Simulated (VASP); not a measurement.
# HfSeS: single point with r2SCAN

Crystal: HfSeS.

```
CELL_PARAMETERS angstrom
3.70204 0.00000 0.00000
-1.85102 3.20606 0.00000
0.00000 0.00000 6.28316
ATOMIC_POSITIONS crystal
Hf 0.66667 0.33333 0.98812
Se 0.00000 0.00000 0.24248
S 0.33333 0.66667 0.76939
```

The cell comes from a database or a generator and needn't be the stable form of this composition.

```
Program             : VASP 6.6.1
Task                : single point
Functional          : r2SCAN
Potentials or basis : VASP PAW PBE potentials, release 64 (Hf_pv, Se, S)
Cutoff              : 520 eV
k mesh              : 9 × 9 × 6
Occupations         : gaussian, width 0.05 eV
Spin                : no spin polarisation
```

```
Pressure               : 0.1 GPa
Largest force          : 0.016 eV/Å
Band gap on the k mesh : 1.15 eV, indirect (least direct gap 1.97 eV)
```

Forces on the atoms (eV/Å):
```
Hf   0.000  0.000  0.000
Se   0.000  0.000  0.016
S    0.000  0.000 -0.016
```

Stress tensor (GPa, compression positive):
```
0.04 0.00 0.00
0.00 0.04 0.00
0.00 0.00 0.14
```

Levels at points of the mesh, in eV from the valence-band top:
| k point | band 8 | band 9 | band 10 | band 11 | band 12 | band 13 | band 14 | band 15 |
| --- | --- | --- | --- | --- | --- | --- | --- | --- |
| (0.00, 0.00, 0.00) | -3.03 | -0.32 | 0.00 | 0.00 | 1.97 | 1.97 | 2.60 | 5.42 |
| (0.00, 0.00, 0.50) | -3.01 | -1.87 | -0.08 | -0.08 | 1.94 | 1.94 | 2.89 | 5.79 |

Wall time 4.1 min on 1 thread of Intel(R) Xeon(R) Platinum 8488C (Sapphire Rapids) (shared host), peak memory 0.26 GiB.

Caveat: the PAW data sets were made with another functional, which shifts forces and pressure a little; spin-orbit coupling is left out, which moves the levels of the heavy elements; an odd mesh through Γ misses points on the zone boundary, where band edges often lie.
